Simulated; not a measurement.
Crystal: TaW.

```xyz
2
Lattice="1.6141 -2.3070 0.0000 1.6141 2.3070 0.0000 0.0000 0.0000 4.5214" Properties=species:S:1:pos:R:3 pbc="T T T"
W     1.6141    0.0000    2.2607
Ta    0.0000    0.0000    0.0000
```

The cell comes from a database or a generator and needn't be the stable form of this composition.

Program: an electronic-structure code. Alike in all runs: task band structure; no spin polarisation; cell as given; k mesh 10 × 10 × 6; smearing fermi-dirac 0.05 eV; basis error allowed 0.001 eV/atom.

Q: Order these runs on this cell by their pressure, lowest first.
A. level LDA; potentials or basis all-electron LAPW, scalar-relativistic; cutoff (eV) 279
B. level PBEsol; potentials or basis all-electron LAPW, inner shells corrected to Dirac's equation; cutoff (eV) 280
C. level PBEsol; potentials or basis all-electron LAPW, non-relativistic; cutoff (eV) 274

A: A (-10.4 GPa), B (-4.9 GPa), C (7.2 GPa).

Caveats: relativity is left out, which matters for the heavier elements (some runs).

Not every run made on this cell is shown here.

Wall times with 2 atoms in the input: LDA band structure, 81 s on one thread of Arm Neoverse V2; PBEsol band structure (2 runs), 2.8 to 2.9 min each on one thread of Intel Xeon at 2.5 GHz (Skylake/Cascade Lake). This isn't a like-for-like benchmark. The hosts were shared, and the program was a development build.
